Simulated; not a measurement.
A crystal relaxed with r2SCAN has space group P3m1 (No. 156) and a = 4.215 Å, c = 4.982 Å.

```csv
atom,site,x,y,z
Xx,1b,0.3333,0.6667,0.0028
Ga,1c,0.6667,0.3333,0.5580
Ge,1a,0.0000,0.0000,0.4403
H,1c,0.6667,0.3333,0.9045
```

r2SCAN gives an indirect gap of 0.84 eV, from H–A (0.98 of the way from H) to M; the least direct gap is 0.95 eV at A. HSE06 gives an indirect gap of 1.04 eV, from A to M; the least direct gap is 1.32 eV at A. PBE gives a direct gap of 0.54 eV at A. A second conduction valley, at M, lies only 14 meV higher, so their order isn't settled. Meshes: r2SCAN 12×12×6, HSE06 6×6×4, PBE 12×12×6.

Q: Which element is Xx?
A. Sr
B. Ba
C. Be
D. Mg

A: A. Xx is Sr: a 4-atom cell of SrGaGeH (P3m1) from a materials database. Sr is surrounded by 3 H at 2.48 Å and 6 Ge at 3.27–3.71 Å; Ga is surrounded by 1 H at 1.73 Å and 3 Ge at 2.50 Å; Ge is surrounded by 3 Ga at 2.50 Å and 6 Sr at 3.27–3.71 Å; H is surrounded by 1 Ga at 1.73 Å and 3 Sr at 2.48 Å.

Calculated for a static, non-magnetic cell.

The runs are scalar-relativistic, without spin-orbit coupling.

Where an edge lies off the special points, it is a point of the mesh or the k point where a search put PBE's edge or least direct gap, reused for the other functionals, whose own edges may lie a little apart; PBE's own value is read along its path and can be a few hundredths of an eV high.

The meshes of the hybrids are coarse, so their gaps aren't converged to the digits shown.

Cost: 7 timed runs behind this (inputs of 4 atoms) needed 12 s to 2.3 min of wall time each (median 30 s), on 2 threads of Arm Neoverse V1. Of these: PBE band structure, 17 s; PBE relaxation, 25 s; r2SCAN single point, 30 s; r2SCAN relaxation, 61 s; HSE06 single point, 2.3 min. The times give a sense of scale, and aren't a controlled comparison. The hosts were shared with other jobs. The program was a development build.
